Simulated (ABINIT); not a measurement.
# HfS2 (P-3m1) in ABINIT: further runs

Runs on HfS2. Level: PBEsol. Tasks: single point.

Everything below comes from runs of ABINIT 10.8.3 (patched build). Logs are shortened: lines on timing, memory, paths and dates and some standing lists are left out, and cuts for length are marked. The log counts tension as positive stress, the text compression.

**The experiment to reproduce.**

From “Stress-Tuned Optical Transitions in Layered 1T-MX2 (M=Hf, Zr, Sn; X=S, Se) Crystals”, 2022, pmc:9565717, for a bulk crystal of HfS2: band gap 1.96 eV (indirect).

The results are compared with them further down.

## Step 1: Starting point

Symmetry: P-3m1, No. 164, trigonal system. The conventional cell has a = 3.640 Å, b = 3.640 Å, c = 6.056 Å, α = 90.00°, β = 90.00°, γ = 120.00°. Hf (site symmetry -3m) is surrounded by 6 S at 2.54 Å. S (site symmetry 3m) is surrounded by 3 Hf at 2.54 Å.

The cell is a database's computed one.

## Step 2: Single point, PBEsol

The input, run.abi:

```
# Pseudopotentials
pp_dirpath "./"
pseudos "Hf.upf, S.upf"

# Structure
acell 3.63966418 3.63966418 6.05556247 Angstrom
rprim
     1.0000000000     0.0000000000     0.0000000000
    -0.5000000000     0.8660254038     0.0000000000
     0.0000000000     0.0000000000     1.0000000000
ntypat 2
znucl 72 16
natom 3
typat 1 2 2
xred
     0.0000000000     0.0000000000     0.0000000000
     0.3333333333     0.6666666667     0.2360479500
     0.6666666667     0.3333333333     0.7639520500

# Plane-wave basis
ecut 25.0

# k points
kptopt 1
ngkpt 6 6 4
nshiftk 1
shiftk 0.0 0.0 0.0

# Exchange and correlation
ixc -116133

# Bands and occupations
nband 16
occopt 3
tsmear 0.00183747

# SCF cycle
nstep 100
tolvrs 1.0e-10

# Output
iomode 3
prtwf 0
prtden 0
prteig 0
prtebands 0
prtvol 2
```

Potentials or basis: PseudoDojo NC SR PBEsol v0.4.1 standard.

The run is started by

```sh
> abinit run.abi > log 2>&1
```

run.abo:

```text
.Version 10.8.3 of ABINIT
 Symmetries : space group P-3 m 1 (#164); Bravais hP (primitive hexag.)
================================================================================
 Values of the parameters that define the memory need of the present run
     intxc =       0    ionmov =       0      iscf =       7    lmnmax =       8
     lnmax =       8     mgfft =      54  mpssoang =       4    mqgrid =    3001
     natom =       3  nloc_mem =       1    nspden =       1   nspinor =       1
    nsppol =       1      nsym =      12    n1xccc =    2501    ntypat =       2
    occopt =       3   xclevel =       2
       mpw =        2820          nfft =       55296          nkpt =          24
================================================================================
================================================================================

--------------------------------------------------------------------------------
------------- Echo of variables that govern the present computation ------------
--------------------------------------------------------------------------------
 -outvars: echo values of preprocessed input variables --------
            acell      6.8779684905E+00  6.8779684905E+00  1.1443354607E+01 Bohr
              amu      1.78490000E+02  3.20660000E+01
             ecut      2.50000000E+01 Hartree
              ixc     -116133
         kptrlatt        6    0    0      0    6    0      0    0    4
          kptrlen      4.12678109E+01
            natom           3
            nband          16
            ngfft          32      32      54
             nkpt          24
            nstep         100
             nsym          12
           ntypat           2
           occopt           3
           prtden           0
        prtebands           0
           prteig           0
           prtvol           2
            prtwf           0
            rprim      1.0000000000E+00  0.0000000000E+00  0.0000000000E+00
                      -5.0000000000E-01  8.6602540380E-01  0.0000000000E+00
                       0.0000000000E+00  0.0000000000E+00  1.0000000000E+00
          spgroup         164
           tolvrs      1.00000000E-10
           tsmear      1.83747000E-03 Hartree
            typat      1  2  2
           xangst      0.0000000000E+00  0.0000000000E+00  0.0000000000E+00
                      -5.4933234290E-17  2.1013610941E+00  1.4294031071E+00
                       1.8198320900E+00  1.0506805471E+00  4.6261593629E+00
            xcart      0.0000000000E+00  0.0000000000E+00  0.0000000000E+00
[... 217 lines left out ...]
      occupation numbers for kpt#   1
   2.00000    2.00000    2.00000    2.00000    2.00000    2.00000    2.00000    2.00000
   2.00000    1.99999    1.99999    1.99999    0.00000    0.00000    0.00000    0.00000
 kpt#   2, nband= 16, wtk=  0.04167, kpt=  0.1667  0.0000  0.0000 (reduced coord)
  -2.11715   -0.96489   -0.96295   -0.96156   -0.30614   -0.25774    0.00483    0.04640
   0.06409    0.10057    0.13626    0.15828    0.22875    0.26041    0.27389    0.34509
      occupation numbers for kpt#   2
   2.00000    2.00000    2.00000    2.00000    2.00000    2.00000    2.00000    2.00000
   2.00000    2.00000    2.00000    1.99999    0.00000    0.00000    0.00000    0.00000
 kpt#   3, nband= 16, wtk=  0.04167, kpt=  0.3333  0.0000  0.0000 (reduced coord)
  -2.11703   -0.96649   -0.96418   -0.96236   -0.28107   -0.26006    0.01021    0.04665
   0.04997    0.07078    0.11648    0.12529    0.21263    0.29254    0.30242    0.37672
      occupation numbers for kpt#   3
   2.00000    2.00000    2.00000    2.00000    2.00000    2.00000    2.00000    2.00000
[... 112 lines left out ...]
      occupation numbers for kpt#  22
   2.00000    2.00000    2.00000    2.00000    2.00000    2.00000    2.00000    2.00000
   2.00000    2.00000    2.00000    2.00000    0.00000    0.00000    0.00000    0.00000
 kpt#  23, nband= 16, wtk=  0.08333, kpt=  0.3333  0.1667  0.5000 (reduced coord)
  -2.11697   -0.96730   -0.96388   -0.96366   -0.26884   -0.25831   -0.00267    0.02880
   0.06513    0.08100    0.09072    0.11809    0.23305    0.28426    0.30733    0.36083
      occupation numbers for kpt#  23
   2.00000    2.00000    2.00000    2.00000    2.00000    2.00000    2.00000    2.00000
   2.00000    2.00000    2.00000    2.00000    0.00000    0.00000    0.00000    0.00000
 kpt#  24, nband= 16, wtk=  0.01389, kpt=  0.3333  0.3333  0.5000 (reduced coord)
  -2.11694   -0.96604   -0.96604   -0.96368   -0.26003   -0.26003    0.02239    0.02633
   0.02633    0.08464    0.09505    0.09505    0.26003    0.28493    0.28493    0.38721
      occupation numbers for kpt#  24
   2.00000    2.00000    2.00000    2.00000    2.00000    2.00000    2.00000    2.00000
   2.00000    2.00000    2.00000    2.00000    0.00000    0.00000    0.00000    0.00000
 Total charge density [el/Bohr^3]
)     Maximum=    6.5906E-01  at reduced coord.    0.9375    0.8750    0.9630
)Next maximum=    6.5906E-01  at reduced coord.    0.9375    0.0625    0.9630
)     Minimum=    1.2185E-03  at reduced coord.    0.0000    0.0000    0.5000
)Next minimum=    1.2380E-03  at reduced coord.    0.0313    0.0000    0.5000
   Integrated=    2.4000E+01

--- !EnergyTerms
iteration_state     : {dtset: 1, }
comment             : Components of total free energy in Hartree
kinetic             :  2.20748163923011E+01
hartree             :  1.85127405784676E+01
xc                  : -2.04506335244153E+01
Ewald energy        : -4.65583702048226E+01
psp_core            :  2.01840106571884E+00
local_psp           : -5.98961175119601E+01
non_local_psp       :  5.70891539892659E+00
internal            : -7.85902478057839E+01
'-kT*entropy'       : -4.41316972615119E-08
total_energy        : -7.85902478499156E+01
total_energy_eV     : -2.13854958941143E+03
band_energy         : -1.02599315458093E+01
...

 Cartesian components of stress tensor (hartree/bohr^3)
  sigma(1 1)=  7.56827343E-05  sigma(3 2)=  0.00000000E+00
  sigma(2 2)=  7.56827341E-05  sigma(3 1)=  0.00000000E+00
  sigma(3 3)=  2.60378943E-05  sigma(2 1)=  0.00000000E+00

-Cartesian components of stress tensor (GPa)         [Pressure= -1.7398E+00 GPa]
- sigma(1 1)=  2.22666292E+00  sigma(3 2)=  0.00000000E+00
- sigma(2 2)=  2.22666291E+00  sigma(3 1)=  0.00000000E+00
- sigma(3 3)=  7.66061299E-01  sigma(2 1)=  0.00000000E+00

== END DATASET(S) ==============================================================
================================================================================

 -outvars: echo values of variables after computation  --------
            acell      6.8779684905E+00  6.8779684905E+00  1.1443354607E+01 Bohr
           etotal     -7.8590247850E+01
            fcart      3.1319075996E-28 -1.8082076957E-28 -0.0000000000E+00
                      -1.5659537998E-28  9.0410384784E-29 -9.8089686637E-04
                      -1.5659537998E-28  9.0410384784E-29  9.8089686637E-04
            rprim      1.0000000000E+00  0.0000000000E+00  0.0000000000E+00
                      -5.0000000000E-01  8.6602540380E-01  0.0000000000E+00
                       0.0000000000E+00  0.0000000000E+00  1.0000000000E+00
           strten      7.5682734301E-05  7.5682734144E-05  2.6037894325E-05
                       0.0000000000E+00  0.0000000000E+00  0.0000000000E+00
           xangst      0.0000000000E+00  0.0000000000E+00  0.0000000000E+00
                      -5.4933234290E-17  2.1013610941E+00  1.4294031071E+00
                       1.8198320900E+00  1.0506805471E+00  4.6261593629E+00
             xred      0.0000000000E+00  0.0000000000E+00  0.0000000000E+00
                       3.3333333333E-01  6.6666666667E-01  2.3604795000E-01
                       6.6666666667E-01  3.3333333333E-01  7.6395205000E-01
 Calculation completed.
```

It took 19 s on 1 thread of AMD EPYC 9R45 (Zen 5), shared host; peak memory 0.08 GiB.

Results:

- Free energy: -2138.5496 eV
- Pressure: -1.7 GPa
- Largest force: 0.050 eV/Å
- Band gap on the k mesh: 1.14 eV, indirect (least direct gap 1.92 eV)
- Valence electrons inside the program's atomic spheres: Hf 8.33; S 3.94

Forces on the atoms (eV/Å):
```
Hf   0.000  0.000  0.000
S    0.000  0.000 -0.050
S    0.000  0.000  0.050
```

Stress tensor (GPa, compression positive):
```
-2.23  0.00  0.00
 0.00 -2.23  0.00
 0.00  0.00 -0.77
```

Caveat: spin-orbit coupling is left out, which moves the levels of the heavy elements; this functional lacks dispersion, which binds the layers, so the pressure and a relaxed spacing across them are unreliable.

## Step 3: Single point, PBEsol

run.abi, as its differences from that of step 2:

```diff
@@ -5,3 +5,3 @@
 # Structure
-acell 3.63966418 3.63966418 6.05556247 Angstrom
+acell 6.8779684858 6.8779684858 11.4433545989
 rprim
@@ -20,3 +20,3 @@
 # Plane-wave basis
-ecut 25.0
+ecut 680.284656 eV
 
@@ -34,3 +34,3 @@
 occopt 3
-tsmear 0.00183747
+tsmear 0.05 eV
 
@@ -46,2 +46,3 @@
 prtebands 0
+enunit 1
 prtvol 2
```

Potentials or basis: PseudoDojo NC SR PBEsol v0.4.1 standard.

The run is started by

```sh
> abinit run.abi > log 2>&1
```

It took 24 s on 1 thread of Intel Xeon 6975P-C (Granite Rapids), shared host; peak memory 0.08 GiB.

It converged, with:

```
Free energy                                           : -2138.5496 eV
Pressure                                              : -1.7 GPa
Largest force                                         : 0.050 eV/Å
Band gap on the k mesh                                : 1.14 eV, indirect (least direct gap 1.92 eV)
Valence electrons inside the program's atomic spheres : Hf 8.33; S 3.94
```

Forces in eV/Å, atoms in the order of the input:
```
Hf   0.000  0.000  0.000
S    0.000  0.000 -0.050
S    0.000  0.000  0.050
```

Stress tensor (GPa, compression positive):
```
-2.23  0.00  0.00
 0.00 -2.23  0.00
 0.00  0.00 -0.77
```

Levels at points of the mesh, in eV from the valence-band top:
```tsv
k point	band 9	band 10	band 11	band 12	band 13	band 14	band 15	band 16
(0.00, 0.00, 0.00)	-2.74	-0.03	0.00	0.00	2.00	2.00	2.67	5.37
(0.50, 0.00, 0.00)	-2.42	-2.39	-1.74	-1.21	1.29	4.04	4.05	6.31
(0.00, 0.00, 0.50)	-2.71	-1.61	-0.09	-0.09	1.96	1.96	2.92	5.91
(0.50, 0.00, 0.50)	-2.53	-2.26	-1.03	-0.88	1.14	4.03	4.08	5.74
```

Caveat: the cutoff is short for stress, so the pressure is rough; spin-orbit coupling is left out, which moves the levels of the heavy elements; this functional lacks dispersion, which binds the layers, so the pressure and a relaxed spacing across them are unreliable. PBEsol gaps usually lie below the measured ones, often by a third to a half.

## Step 4: Against experiment

Step 2. A measured gap of HfS2 is 1.96 eV (indirect; quoted in “Stress-Tuned Optical Transitions in Layered 1T-MX2 (M=Hf, Zr, Sn; X=S, Se) Crystals”, 2022, pmc:9565717); the calculated 1.14 eV misses it by -0.82 eV. Spin-orbit coupling on Hf is left out. The value is that of PBEsol on a finite k mesh, which can miss the band edges, without temperature or zero-point motion. Semilocal functionals fall short of measured gaps as a rule. The cell is a database's relaxed one, not the measured one, which moves gaps too.
